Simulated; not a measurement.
What is wrong with this input? (CoSn2)

Intended: CoSn2, PBEsol, plane waves and PAW. The input:

```yaml
crystal:
  lattice:
    - [-3.1825, 3.1825, 2.7285]
    - [3.1825, -3.1825, 2.7285]
    - [3.1825, 3.1825, -2.7285]
  atoms:
    - { symbol: Co, position: [0.25, 0.25, 0.0] }
    - { symbol: Co, position: [0.75, 0.75, 0.0] }
    - { symbol: Sn, position: [0.658, 0.158, 0.816] }
    - { symbol: Sn, position: [0.158, 0.342, 0.5] }
    - { symbol: Sn, position: [0.342, 0.842, 0.184] }
    - { symbol: Sn, position: [0.842, 0.658, 0.5] }
basis:
  ecutwfc: 420
kpoints:
  mp_grid: { grid: [8, 8, 8] }
hamiltonian:
  xc: pbesol
scf:
  occupations: { method: gaussian, width: 0.1 }
output:
  forces: true
  stress: true
  eigenvalues: true
magnetization:
  spin_orbit: true
```

Command:

```bash
dft run input.yaml --threads 1 --pin off --max-ram 2560MiB --backend cpu --events-out ev --progress --plain --runs-dir out
```

Output, shortened:

```text
Error: inconsistent input (magnetization.spin_orbit, magnetization.noncollinear): true requires noncollinear: true — spin–orbit coupling acts on 2-spinor wavefunctions; set both flags
```

Task: What is the cause?
A. Spin-orbit coupling without non-collinear spin
B. An SCF threshold too tight for the iterations allowed
C. Starting moments far too small
D. An atom left out of the cell, with fixed occupations
E. A Hubbard U on a species that isn't in the cell

Result: A. The coupling acts on two-component spinors. The cure is the spin-orbit key removed, as no coupling was intended (to keep it, non-collinear spin must be switched on).

Mended input, as a difference:

```diff
-magnetization:
-  spin_orbit: true
```

With the mended input the run converges and gives a pressure of -4.09 GPa, a largest force of 0.873 eV/Å, no gap.

The mended run took 19 s on 1 thread of Intel(R) Xeon(R) Platinum 8488C (Sapphire Rapids), with other jobs on the host, peak memory 0.57 GiB.